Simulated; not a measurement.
YHSe (P-6m2): G0W0 against its settings

A 3-atom cell of YHSe (P-6m2) from a materials database, relaxed with r2SCAN; one-shot G0W0 without spin-orbit coupling. Calculated for a static, non-magnetic cell.

```
Y H Se
1.0
     3.83893    0.00000    0.00000
    -1.91947    3.32461    0.00000
     0.00000    0.00000    3.91875
Y H Se
1 1 1
Direct
  0.00000 0.00000 0.00000
  0.33333 0.66667 0.00000
  0.66667 0.33333 0.50000
```

Gaps are read over the mesh points alone. G0W0 here is at a finite number of bands, screening cutoff and k mesh, not at the basis limit.

| start | potentials | frequency model | mesh | empty bands | screening cutoff (eV) | Kohn-Sham gap (eV) | G0W0 gap (eV) | rough cost |
| --- | --- | --- | --- | --- | --- | --- | --- | --- |
| r2SCAN | PAW | contour deformation | 6×6×4 | 81 | 80 | 2.07 | 2.54 | 90 core-seconds |
| r2SCAN | PAW | contour deformation | 6×6×4 | 188 | 140 | 2.07 | 2.66 | 6 core-minutes |
| r2SCAN | PAW | contour deformation | 6×6×4 | 345 | 210 | 2.07 | 2.70 | 24 core-minutes |
| HSE06 | PAW | contour deformation | 6×6×4 | 188 | 140 | 2.31 | 2.77 | 8 core-minutes |
| LDA | PAW | contour deformation | 6×6×4 | 188 | 140 | 1.38 | 2.43 | 5 core-minutes |
| PBE | PAW | contour deformation | 6×6×4 | 188 | 140 | 1.56 | 2.45 | 6 core-minutes |
| r2SCAN | PAW | Godby-Needs pole | 6×6×4 | 188 | 140 | 2.07 | 2.60 | 6 core-minutes |
| r2SCAN | PAW | contour deformation | 6×6×6 | 81 | 80 | 2.07 | 2.55 | 3 core-minutes |
| r2SCAN | norm-conserving | contour deformation | 6×6×4 | 188 | 140 | 2.07 | 2.65 | 14 core-minutes |

Over the mesh points the r2SCAN gap of 2.07 eV becomes a quasiparticle gap of 2.70 eV (A to Γ), a change of +0.63 eV. Renormalisation factors Z lie between 0.77 and 0.80.

Raising bands and cutoff together moves the gap by +0.12 eV (80 to 140 eV), then +0.04 eV (140 to 210 eV); the last step is still large, so the basis limit isn't reached. Starting from HSE06 (2.31 eV against r2SCAN's 2.07 eV) gives 2.77 eV, +0.11 eV from G0W0@r2SCAN at the same screening cutoff. Starting from LDA (1.38 eV against r2SCAN's 2.07 eV) gives 2.43 eV, -0.23 eV from G0W0@r2SCAN at the same screening cutoff. Starting from PBE (1.56 eV against r2SCAN's 2.07 eV) gives 2.45 eV, -0.21 eV from G0W0@r2SCAN at the same screening cutoff. The Godby-Needs plasmon pole differs from contour deformation by -0.06 eV. A 6×6×6 mesh in place of 6×6×4 changes the opening over r2SCAN by +0.01 eV (the gap on the mesh by +0.01 eV). Norm-conserving potentials (wave cutoff 1230 eV against 500 eV) shift the quasiparticle gap by -0.01 eV and the r2SCAN gap by 0.00 eV. r2SCAN runs take a wave cutoff of 500 eV.

Hardware for the timed runs behind this: 2 threads of Arm Neoverse V1. The hosts were shared with other jobs. The program was a development build.
